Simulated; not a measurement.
**Hf3N2 (R-3m): zero-pressure volume and bulk modulus with r²SCAN + D4**

The task here is to estimate one member of a computed series from the others.

Program: an electronic-structure code. Level of theory: DFT r²SCAN + D4, scalar-relativistic, plane waves, PAW. These are calculated values, not measurements.

2 further runs of the same task are left out: 1 that didn't finish, 1 set aside as unsound or not needed. Runs told in other sessions of the task aren't counted.

**The starting structure**

The structure is trigonal, space group R-3m (No. 166). The conventional cell has a = 3.204 Å, b = 3.204 Å, c = 23.187 Å, α = 90.00°, β = 90.00°, γ = 120.00°. Hf (site symmetry 3m) is surrounded by 3 N at 2.28 Å. Hf (site symmetry -3m) has 6 N at 2.25 Å in its first shell of neighbours. N (site symmetry 3m) has 6 Hf at 2.25 to 2.28 Å in its first shell of neighbours.

Structure file:

```xyz
5
Lattice="1.6021 0.9250 7.7290 -1.6021 0.9250 7.7290 0.0000 -1.8499 7.7290" Properties=species:S:1:pos:R:3 pbc="T T T"
Hf    0.0000    0.0000   18.0731
Hf    0.0000    0.0000    5.1140
Hf    0.0000    0.0000    0.0000
N     0.0000    0.0000   14.1735
N     0.0000    0.0000    9.0136
```

An earlier run on this cell at PBE gave 4.75 GPa at 13.744 Å³/atom (8×8×8 mesh), no gap. The cell is compressed at this level.

The first run:

File input.yaml:

```yaml
crystal:
  lattice:
    - [1.6020929848, 0.924968816, 7.7290468162]
    - [-1.6020929848, 0.924968816, 7.7290468162]
    - [0.0, -1.8499376321, 7.7290468162]
  atoms:
    - { symbol: Hf, position: [0.7794451489, 0.7794451489, 0.7794451489] }
    - { symbol: Hf, position: [0.2205548511, 0.2205548511, 0.2205548511] }
    - { symbol: Hf, position: [0.0, 0.0, 0.0] }
    - { symbol: "N", position: [0.6112659349, 0.6112659349, 0.6112659349] }
    - { symbol: "N", position: [0.3887340651, 0.3887340651, 0.3887340651] }
basis:
  ecutwfc: 500
  ecutrho_ratio: 4
kpoints:
  mp_grid: { grid: [8, 8, 8] }
hamiltonian:
  xc: r2scan
  dispersion: d4
scf:
  occupations: { method: gaussian, width: 0.05 }
output:
  forces: true
  stress: true
  eigenvalues: true
relax:
  f_tol: 0.02
  max_steps: 40
  cell: { stress_tol: 0.2, fix: [volume] }
```

Launch:

```
> dft run input.yaml --threads 4 --pin off --max-ram 8192MiB --backend cpu --events-out ev --progress --plain --runs-dir out
```

Among the steps run: At the given cell; Stepping to 13.818 Å³/atom; Stepping to 13.794 Å³/atom; Volume × 0.98 of the new zero; Volume × 1.02 of the new zero; Volume × 0.96 of the new zero; Volume × 1.04 of the new zero.

One of the session's tables, all rows but one given; the rest of the session is left out.

It belongs to the step «Energy and pressure against volume». 

```
volume (Å³/atom)  energy (meV/atom)  pressure (GPa)
          13.242              16.48            9.90
          13.518               3.99            4.70
          13.794               0.00            0.00
          14.070                  ?               ?
          14.346              14.44           -8.13
```

Estimate the missing values for volume (Å³/atom) = 14.070.

Worked estimate for «energy (meV/atom)». A straight line through the neighbours (13.794, 0.00) and (14.346, 14.44) gives 0.00 + (14.44 − 0.00) × (14.070 − 13.794) / (14.346 − 13.794) = 7.22; a parabola fitted to 3 rows on both sides gives 3.48.

The run gave: energy (meV/atom): 3.72; pressure (GPa): -4.27. In «energy (meV/atom)» the line misses by +3.50 and the parabola by -0.24.

Run times: 8 of the runs behind this (inputs of 5 atoms) took 29 to 63 s of wall time each (median 46 s), on 4 threads of Arm Neoverse V1. For example: PBE fixed-volume relaxation, 29 s. The hosts were shared with other jobs. The program was a development build.
